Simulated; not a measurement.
Independent-particle absorption of BeBr$_{2}$ (Ibam, a = 5.527 Å, b = 10.441 Å, c = 5.501 Å, α = 90.00°, β = 90.00°, γ = 90.00°), no local fields or excitons, 0.1 eV broadening. The calculation used DFT PBE+D3(BJ), scalar-relativistic, plane waves, PAW.

Settings: cutoff 420 eV, Γ-centred mesh 6×6×6 on the computed 6-atom cell, Gaussian smearing of 0.02 eV; no spin polarisation. The spectrum is summed on a 9×9×9 mesh.

```
Be Br
1.0
    -2.76328    5.22064    2.75045
     2.76328   -5.22064    2.75045
     2.76328    5.22064   -2.75045
Be Br
2 4
Direct
  0.25000 0.25000 0.00000
  0.75000 0.75000 0.00000
  0.11536 0.21753 0.33289
  0.88464 0.78247 0.66711
  0.38464 0.71753 0.10217
  0.61536 0.28247 0.89783
```

photon energy (eV), ε2,zz and a bar:
```
      0.0       0.00
      0.4       0.00
      0.8       0.00
      1.2       0.00
      1.6       0.00
      2.0       0.00
      2.4       0.00
      2.8       0.00
      3.2       0.00
      3.6       0.00
      4.0       0.00
      4.4       0.00
      4.8       0.00
      5.2       0.00
      5.6       0.01
      6.0       0.43 #
      6.4       1.71 ####
      6.8       3.60 ########
      7.2       7.42 ################
      7.6       8.37 ##################
      8.0       8.60 ##################
      8.4      14.18 ##############################
      8.8       8.45 ##################
      9.2       5.13 ###########
      9.6       5.97 #############
     10.0       4.69 ##########
     10.4       3.18 #######
     10.8       2.97 ######
     11.2       2.28 #####
     11.6       1.98 ####
     12.0       1.54 ###
     12.4       1.41 ###
     12.8       1.28 ###
     13.2       1.05 ##
     13.6       1.15 ##
     14.0       0.94 ##
```

The strongest peak lies near 8.4 eV. ε∞ (xx, yy, zz) = 3.5, 3.5, 3.7.

Cost: 1 run of about 3.6 core-minutes, on Arm Neoverse V1 (shared hosts).